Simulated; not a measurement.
The system is TaNi3.

```xyz
4
Lattice="-1.8135 1.8135 3.7275 1.8135 -1.8135 3.7275 1.8135 1.8135 -3.7275" Properties=species:S:1:pos:R:3 pbc="T T T"
Ta    0.0000    0.0000    0.0000
Ni    0.0000    0.0000    3.7275
Ni    1.8135    0.0000    1.8638
Ni    0.0000    1.8135    1.8638
```

Base run:

```yaml
Program: an electronic-structure code
Functional: PBEsol
Potentials_or_basis: all-electron PAW datasets made for the crystal
Cutoff: 420 eV
Density_cutoff: 1680 eV
k_mesh: 10 × 10 × 10
Occupations: fermi-dirac, width 0.05 eV
Spin: collinear spin, ferromagnetic start
Starting_moments: "[0.0, 1.0, 1.0, 1.0] μB"
```

Its results: pressure -6.7 GPa; net moment 0.00 μB per cell.

After a change of settings the same cell gave: pressure 1.1 GPa; net moment 0.00 μB per cell. Which change was it?
A. functional from PBEsol to r2SCAN; potentials or basis from all-electron PAW datasets made for the crystal to all-electron LAPW, scalar-relativistic; cutoff from 420 eV to 293 eV; density cutoff from 1680 eV to 1171 eV
B. potentials or basis from all-electron PAW datasets made for the crystal to all-electron LAPW, scalar-relativistic; cutoff from 420 eV to 293 eV; density cutoff from 1680 eV to 1171 eV
C. potentials or basis from all-electron PAW datasets made for the crystal to all-electron LAPW, non-relativistic; cutoff from 420 eV to 290 eV; density cutoff from 1680 eV to 1160 eV
D. potentials or basis from all-electron PAW datasets made for the crystal to all-electron LAPW, inner shells corrected to Dirac's equation; cutoff from 420 eV to 293 eV; density cutoff from 1680 eV to 1171 eV

C.

Caveats: relativity is left out, which matters for the heavier elements (some runs).

Not every run made on this cell is shown here.

Run times: 7 timed runs behind this (inputs of 4 atoms) needed 84 s to 3.9 min of wall time each (median 2.1 min), on 4 threads of various Arm Neoverse and Intel Xeon processors. Of these: PBEsol single point, 84 s; r2SCAN band structure, 2.1 min; PBEsol band structure (4 runs), 87 s to 3.9 min each. Launch command: `dft run input.yaml --threads 4 --pin off --max-ram 12288MiB --backend cpu --events-out ev --progress --plain --runs-dir out`. This isn't a like-for-like benchmark. The hosts were shared with other jobs. The program was a development build.
